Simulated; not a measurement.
Input and command of a calculation (plane waves; scalar-relativistic PAW potentials unless the input names others):

```yaml
crystal:
  lattice:
    - [3.0459749843, 0.0, 0.0]
    - [0.0, 3.0459749843, 0.0]
    - [0.0, 0.0, 3.0459749843]
  atoms:
    - { symbol: Ti, position: [0.5, 0.5, 0.5] }
    - { symbol: Ru, position: [0.0, 0.0, 0.0] }
basis:
  ecutwfc: 420
kpoints:
  mp_grid: { grid: [12, 12, 12] }
hamiltonian:
  xc: pbesol
scf:
  occupations: { method: gaussian, width: 0.15 }
  mixing_beta: 60
  max_iter: 50
output:
  forces: true
  eigenvalues: true
  stress: true
```

```bash
dft run input.yaml --threads 2 --pin off --max-ram 5120MiB --backend cpu --events-out ev --progress --plain --runs-dir out
```

What will the program do with this input?

The program refuses it, because of a keyword of another program (scf.mixing_beta: not typed → 60). Without that key it is accepted.

Abridged log:
```
Error: YAML parse error: error: line 17 column 3: unknown field `mixing_beta`, expected one of max_iter, algorithm, n_extra_bands, self_checks, convergence, lower_state_search, omitted_lower_state_checks, lower_solution_reach, mixing, occupations, eigensolver, initial_density, exx
  --> <input>:17:3
   |
15 | scf:
16 |   occupations: { method: gaussian, width: 0.15 }
17 |   mixing_beta: 60
   |   ^ unknown field `mixing_beta`, expected one of max_iter, algorithm, n_extra_bands, self_checks, convergence, lower_state_search, omitted_lower_state_checks, lower_solution_reach, mixing, occupations, eigensolver, initial_density, exx
18 |   max_iter: 50
19 | output:
   |
```